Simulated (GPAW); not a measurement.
# SnTe (Fm-3m) in GPAW: equation of state with r2SCAN

Aim: the equation of state of SnTe with r2SCAN.

Everything below comes from runs of GPAW 26.7.0. Logs are shortened: lines on timing, memory, paths and dates and some standing lists are left out, and cuts for length are marked. The log counts tension as positive stress, the text compression.

## (1) The crystal as given

It takes space group Fm-3m (No. 225, cubic). The conventional cell has a = 6.302 Å, b = 6.302 Å, c = 6.302 Å, α = 90.00°, β = 90.00°, γ = 90.00°. Te (site symmetry m-3m) has 6 Sn at 3.15 Å as nearest neighbours. Around Sn (site symmetry m-3m) lie 6 Te at 3.15 Å.

## (2) Equation of state, r2SCAN

Contents of run.py:

```python
from ase import Atoms
from ase.eos import EquationOfState
from ase.io import Trajectory
from ase.units import GPa
from gpaw import GPAW, PW

atoms = Atoms(['Te', 'Sn'],
              cell=[[0.0, 3.15085, 3.15085],
                    [3.15085, 0.0, 3.15085],
                    [3.15085, 3.15085, 0.0]],
              scaled_positions=[[0.5, 0.5, 0.5],
                                [0.0, 0.0, 0.0]],
              pbc=True)

traj = Trajectory('eos.traj', 'w')
volumes, energies = [], []
for x in [0.94, 0.96, 0.98, 1.0, 1.02, 1.04, 1.06]:
    a = atoms.copy()
    a.set_cell(atoms.cell * x**(1 / 3), scale_atoms=True)
    calc = GPAW(mode=PW(600),
                xc='MGGA_X_R2SCAN+MGGA_C_R2SCAN',
                kpts={'size': (7, 7, 7), 'gamma': True},
                occupations={'name': 'fermi-dirac', 'width': 0.05},
                nbands=19,
                convergence={'density': 1e-05, 'energy': 1e-05},
                maxiter=150,
                txt=f'eos-{x:.2f}.txt')
    a.calc = calc
    energies.append(a.get_potential_energy(force_consistent=True))
    volumes.append(a.get_volume())
    p = -a.get_stress()[:3].mean() / GPa
    calc.write(f'eos-{x:.2f}.gpw')
    traj.write(a)
    print(f'{x:.2f} {volumes[-1]:10.4f} A^3 {energies[-1]:14.6f} eV {p:9.3f} GPa', flush=True)

v0, e0, B = EquationOfState(volumes, energies, eos='birchmurnaghan').fit()
print(f'V0 = {v0:.4f} A^3, E0 = {e0:.6f} eV, B0 = {B / GPa:.2f} GPa')
```

Potentials or basis: GPAW PAW data sets (gpaw-data 1.2.1), pw.

On the command line:

```console
OMP_NUM_THREADS=1 python run.py
```

The log of the run:

```text
__  _  _
 | _ |_)|_||  |
 |__||  | ||/\| - 26.7.0

Input parameters:
  mode=PW(ecut=600.0),
  convergence={'density': 1e-05, 'energy': 1e-05},
  kpts=MonkhorstPack(size=(7, 7, 7), gamma=True),
  maxiter=150,
  nbands=19,
  occupations=Occupations(name='fermi-dirac', width=0.05),
  xc=XC(name='MGGA_X_R2SCAN+MGGA_C_R2SCAN')

Diagonalizing LCAO Hamiltonian
Converting LCAO to pw mode

                Te

       Sn

Atoms  # Å, Bohr magnetons
|   | symbol |        x |        y |        z |    initial magnetic moments |
|---|--------|----------|----------|----------|-----------------------------|
| 0 |     Te | 3.086529 | 3.086529 | 3.086529 | ( 0.0000,  0.0000,  0.0000) |
| 1 |     Sn | 0.000000 | 0.000000 | 0.000000 | ( 0.0000,  0.0000,  0.0000) |

Unit cell  # Å
| periodic |        x |        y |        z |  lengths |    angles |
|----------|----------|----------|----------|----------|-----------|
|      yes | 0.000000 | 3.086529 | 3.086529 | 4.365011 | 60.000000 |
|      yes | 3.086529 | 0.000000 | 3.086529 | 4.365011 | 60.000000 |
|      yes | 3.086529 | 3.086529 | 0.000000 | 4.365011 | 60.000000 |

Number of symmetries: 48
Symmetry operations  # r_c * U_cc + t_c -> r_c
|    | kind |            matrix            |
|----|------|------------------------------|
|  0 |  σ   |  1, 0, 0,  1, 0,-1,  1,-1, 0 |
|  1 |  C2  |  1, 0, 0,  1,-1, 0,  1, 0,-1 |
|  2 |  E   |  1, 0, 0,  0, 1, 0,  0, 0, 1 |
|  3 |  σ   |  1, 0, 0,  0, 0, 1,  0, 1, 0 |
|  4 |  C4  |  1, 0,-1,  1, 0, 0,  1,-1, 0 |
|  5 |  S6  |  1, 0,-1,  1,-1, 0,  1, 0, 0 |
|  6 |  σ   |  1, 0,-1,  0, 1,-1,  0, 0,-1 |
|  7 |  C3  |  1, 0,-1,  0, 0,-1,  0, 1,-1 |
|  8 |  S6  |  1,-1, 0,  1, 0, 0,  1, 0,-1 |
|  9 |  C4  |  1,-1, 0,  1, 0,-1,  1, 0, 0 |
| 10 |  C3  |  1,-1, 0,  0,-1, 1,  0,-1, 0 |
| 11 |  σ   |  1,-1, 0,  0,-1, 0,  0,-1, 1 |
| 12 |  σ   |  0, 1, 0,  1, 0, 0,  0, 0, 1 |
| 13 |  C4  |  0, 1, 0,  0, 1,-1, -1, 1, 0 |
| 14 |  C3  |  0, 1, 0,  0, 0, 1,  1, 0, 0 |
| 15 |  S6  |  0, 1, 0, -1, 1, 0,  0, 1,-1 |
| 16 |  C2  |  0, 1,-1,  1, 0,-1,  0, 0,-1 |
| 17 |  σ   |  0, 1,-1,  0, 1, 0, -1, 1, 0 |
| 18 |  S4  |  0, 1,-1,  0, 0,-1,  1, 0,-1 |
| 19 |  C4  |  0, 1,-1, -1, 1, 0,  0, 1, 0 |
| 20 |  C3  |  0, 0, 1,  1, 0, 0,  0, 1, 0 |
| 21 |  σ   |  0, 0, 1,  0, 1, 0,  1, 0, 0 |
| 22 |  S6  |  0, 0, 1,  0,-1, 1, -1, 0, 1 |
| 23 |  C4  |  0, 0, 1, -1, 0, 1,  0,-1, 1 |
| 24 |  S4  |  0, 0,-1,  1, 0,-1,  0, 1,-1 |
| 25 |  C3  |  0, 0,-1,  0, 1,-1,  1, 0,-1 |
| 26 |  C2  |  0, 0,-1,  0,-1, 0, -1, 0, 0 |
| 27 |  S6  |  0, 0,-1, -1, 0, 0,  0,-1, 0 |
| 28 |  S4  |  0,-1, 1,  1,-1, 0,  0,-1, 0 |
| 29 |  C4  |  0,-1, 1,  0, 0, 1, -1, 0, 1 |
| 30 |  C2  |  0,-1, 1,  0,-1, 0,  1,-1, 0 |
| 31 |  σ   |  0,-1, 1, -1, 0, 1,  0, 0, 1 |
| 32 |  C3  |  0,-1, 0,  1,-1, 0,  0,-1, 1 |
| 33 |  S6  |  0,-1, 0,  0, 0,-1, -1, 0, 0 |
| 34 |  S4  |  0,-1, 0,  0,-1, 1,  1,-1, 0 |
| 35 |  C2  |  0,-1, 0, -1, 0, 0,  0, 0,-1 |
| 36 |  C2  | -1, 1, 0,  0, 1, 0,  0, 1,-1 |
| 37 |  S6  | -1, 1, 0,  0, 1,-1,  0, 1, 0 |
| 38 |  S4  | -1, 1, 0, -1, 0, 1, -1, 0, 0 |
| 39 |  C3  | -1, 1, 0, -1, 0, 0, -1, 0, 1 |
| 40 |  S6  | -1, 0, 1,  0, 0, 1,  0,-1, 1 |
| 41 |  C2  | -1, 0, 1,  0,-1, 1,  0, 0, 1 |
| 42 |  C3  | -1, 0, 1, -1, 1, 0, -1, 0, 0 |
| 43 |  S4  | -1, 0, 1, -1, 0, 0, -1, 1, 0 |
| 44 |  C2  | -1, 0, 0,  0, 0,-1,  0,-1, 0 |
| 45 |  i   | -1, 0, 0,  0,-1, 0,  0, 0,-1 |
| 46 |  σ   | -1, 0, 0, -1, 1, 0, -1, 0, 1 |
[... 66 lines left out ...]
    |   5p |  4.000 |      -5.955 |    1.196 |
    |    s |        |      12.123 |    1.180 |
    |    p |        |      21.256 |    1.196 |
    |    d |        |       0.000 |    1.238 |

    Using partial waves for Te as LCAO basis

  Sn:
    name:    Tin
    Z:       50.0
    valence: 14
    core:    36
    charge:  0.0  # [|e|]
    compensation charges:
      type: gauss
      rc: 0.38  # [Å]
      lmax: 2
    cutoffs:
      filter: 2.23  # [Å]
      core: 2.35  # [Å]
    projectors
    | kind |    occ | energy [eV] | rcut [Å] |
    |------|--------|-------------|----------|
    |   5s |  2.000 |     -10.538 |    1.201 |
    |   5p |  2.000 |      -3.696 |    1.270 |
    |   4d | 10.000 |     -25.845 |    1.185 |
    |    s |        |      16.674 |    1.201 |
    |    p |        |      23.515 |    1.270 |
    |    d |        |       1.367 |    1.185 |

    Using partial waves for Sn as LCAO basis

Reference energy: -352801.376741  # eV

eigensolver:
  PPCG
  Converge bands: occupied
  niter=2

density mixing:
  MSR1-Mixer
  Pratt-step length: 0.05
  Maximum mixing coefficient: 0.75
  Old densities: 10
  SVD Regularization: 0.005
  Good broyden scale: 1.0
  Trust region scale: 1.0
  Backstep threshold: 4.0
  History deletion threshold: 6.0
  Fourier metric: weight=20.0, sigma=0.015

occupation numbers:
  Fermi-Dirac:
    width: 0.0500  # eV

poisson solver:
  ecut: 4800.0  # eV

xc functional:
  name: MGGA_X_R2SCAN+MGGA_C_R2SCAN with 2 nearest neighbor stencil

convergence criteria:
[... 6 lines left out ...]
|iter     | |      energy | eigst |  dens |
|---------|-|-------------|-------|-------|
|iter:   1| |  -39.954323 | -0.02 |       |
|iter:   2| |  -37.529784 | -1.18 | -1.55 |
|iter:   3| |-14049.880737 | +3.54 | -1.48 |
|iter:   4| |  -22.088484 | +1.55 | +1.09 |
|iter:   5| |  -37.406989 | +0.57 | -0.73 |
|iter:   6| |  -37.554756 | -1.26 | -1.58 |
|iter:   7| |  -37.553804 | -3.06 | -1.98 |
|iter:   8| |  -37.550780 | -3.36 | -2.04 |
|iter:   9| |  -37.552776 | -4.02 | -2.49 |
|iter:  10| |  -37.551851 | -4.34 | -2.30 |
|iter:  11| |  -37.551499 | -4.66 | -2.52 |
|iter:  12| |  -37.551393 | -5.48 | -2.83 |
|iter:  13| |  -37.551343c| -5.60 | -3.08 |
|iter:  14| |  -37.551346c| -6.91 | -3.80 |
|iter:  15| |  -37.551347c| -7.09 | -4.11 |
|iter:  16| |  -37.551347c| -7.77c| -4.86 |
|iter:  17| |  -37.551347c| -8.70c| -5.81c|

Converged in 17 steps
Energy contributions relative to reference atoms: (reference = -352801.376741)

Energy contributions:
  Kinetic:          17.465214
  Coulomb:         -15.942846
  Zero:             -0.211775
  External:          0.000000
  Xc:              -38.861692
  Entropy:          -0.000497
  Spinorbit:         0.000000
  ----------------------------
  Free energy:     -37.551596
  Extrapolated:    -37.551347

dipole moment: (-20.826653, -20.826653, -20.826653)  # |e|*Ang

Fermi level: 7.355
Eigenvalues  # (at kpt = [0.000, 0.000, 0.000])
| band index |      eig [eV] | occ [0-2] |
|------------|---------------|-----------|
|          0 |       -15.523 |     2.000 |
|        ... |               |           |
|          2 |       -15.503 |     2.000 |
|          3 |       -15.503 |     2.000 |
|          4 |       -15.503 |     2.000 |
|          5 |        -6.694 |     2.000 |
|          6 |         2.871 |     2.000 |
|          7 |         4.616 |     2.000 |
[... 9 lines left out ...]
|         17 |        14.446 |     0.000 |
|         18 |        14.446 |     0.000 |

Gap: 0.430 eV
Transition (v -> c):
  (s=0, k=19, n=9, [0.43, 0.43, 0.43]) -> (s=0, k=19, n=10, [0.43, 0.43, 0.43])
No difference between direct/indirect transitions

Stress tensor  # eV/Ang^3
|         x |         y |         z |
|-----------|-----------|-----------|
| -0.030164 |  0.000000 |  0.000000 |
|  0.000000 | -0.030164 | -0.000000 |
|  0.000000 | -0.000000 | -0.030164 |

# Writing to eos-0.94.gpw (mode='')
```

stdout:

```text
0.94    58.8086 A^3     -37.551596 eV     4.833 GPa
0.96    60.0599 A^3     -37.584382 eV     3.535 GPa
0.98    61.3111 A^3     -37.607611 eV     2.371 GPa
1.00    62.5624 A^3     -37.622169 eV     1.323 GPa
1.02    63.8136 A^3     -37.628945 eV     0.380 GPa
1.04    65.0649 A^3     -37.628700 eV    -0.471 GPa
1.06    66.3161 A^3     -37.622157 eV    -1.238 GPa
V0 = 64.3899 A^3, E0 = -37.629664 eV, B0 = 44.02 GPa
```

Run time: 8.6 min. Hardware: 1 thread of Arm Neoverse V2, shared host; peak memory 1 GiB.

What came out:

```yaml
Equilibrium_volume: "32.19 Å³/atom (rough: see the caveat)"
Bulk_modulus: 44 GPa (rough)
```

Energy against volume, from the lowest point:
```csv
volume (Å³/atom),energy (meV/atom)
29.404,38.67
30.030,22.28
30.656,10.67
31.281,3.39
31.907,0.00
32.532,0.12
33.158,3.39
```

Caveat: this odd mesh misses L, where the gap lies, so gap, dielectric constants and Born charges aren't listed; the PAW data sets were made with another functional, which shifts forces and pressure a little.
